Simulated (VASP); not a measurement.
## AlGaN2: relaxation of cell and atoms with r2SCAN

Crystal: AlGaN2.

```
CELL_PARAMETERS angstrom
3.14528 0.00000 0.00000
-1.57264 2.72389 0.00000
0.00000 0.00000 5.09689
ATOMIC_POSITIONS crystal
Ga 0.66667 0.33333 0.49717
Al 0.00000 0.00000 0.99926
N 0.00000 0.00000 0.62816
N 0.66667 0.33333 0.11180
```

The cell comes from a database or a generator and needn't be the stable form of this composition.

```
Program                : VASP 6.6.1
Task                   : relaxation of cell and atoms
Functional             : r2SCAN
Potentials or basis    : VASP PAW PBE potentials, release 64 (Ga_d, Al, N)
Cutoff                 : 600 eV
k mesh                 : 8 × 8 × 4
Occupations            : gaussian, width 0.02 eV
Spin                   : no spin polarisation
Ladder                 : gaps
Further INCAR settings : ALGO = Normal; EDIFF = 1e-06; IBRION = 2; EDIFFG = -0.01; NSW = 60; ISIF = 3
```

The energy gained by relaxing is 0.0 meV/atom and the ionic steps are 2. The pressure after relaxing is 0.0 GPa and the largest force after relaxing is 0.009 eV/Å. The band gap on the k mesh is 3.38 eV, direct.

Forces on the atoms (eV/Å):
```
Ga   0.000  0.000 -0.009
Al   0.000  0.000 -0.002
N    0.000  0.000  0.005
N    0.000  0.000  0.006
```

Stress tensor (GPa, compression positive):
```
 0.04  0.00  0.00
 0.00  0.04  0.00
 0.00  0.00 -0.07
```

Final structure:
```
CELL_PARAMETERS angstrom
3.14494 0.00000 0.00000
-1.57247 2.72360 0.00000
0.00000 0.00000 5.09828
ATOMIC_POSITIONS crystal
Ga 0.66667 0.33333 0.49731
Al 0.00000 0.00000 0.99925
N 0.00000 0.00000 0.62815
N 0.66667 0.33333 0.11168
```

Levels at points of the mesh, in eV from the valence-band top:
```tsv
k point	band 11	band 12	band 13	band 14	band 15	band 16
(0.00, 0.00, 0.00)	-0.14	0.00	0.00	3.38	6.24	10.52
(0.50, 0.00, 0.00)	-2.54	-2.12	-0.91	5.85	6.40	7.43
(0.00, 0.00, 0.50)	-0.99	-0.20	-0.20	5.46	6.32	9.74
(0.50, 0.00, 0.50)	-1.91	-1.68	-1.47	5.11	5.63	8.48
```

It took 2.7 min on 2 MPI ranks on AMD EPYC 7R13 Processor (Zen 3), with other jobs on the host, peak memory 0.19 GiB a rank.

Caveat: the PAW data sets were made with another functional, which shifts forces and pressure a little. r2SCAN opens gaps a little over a GGA but as a rule still falls short of measured ones.
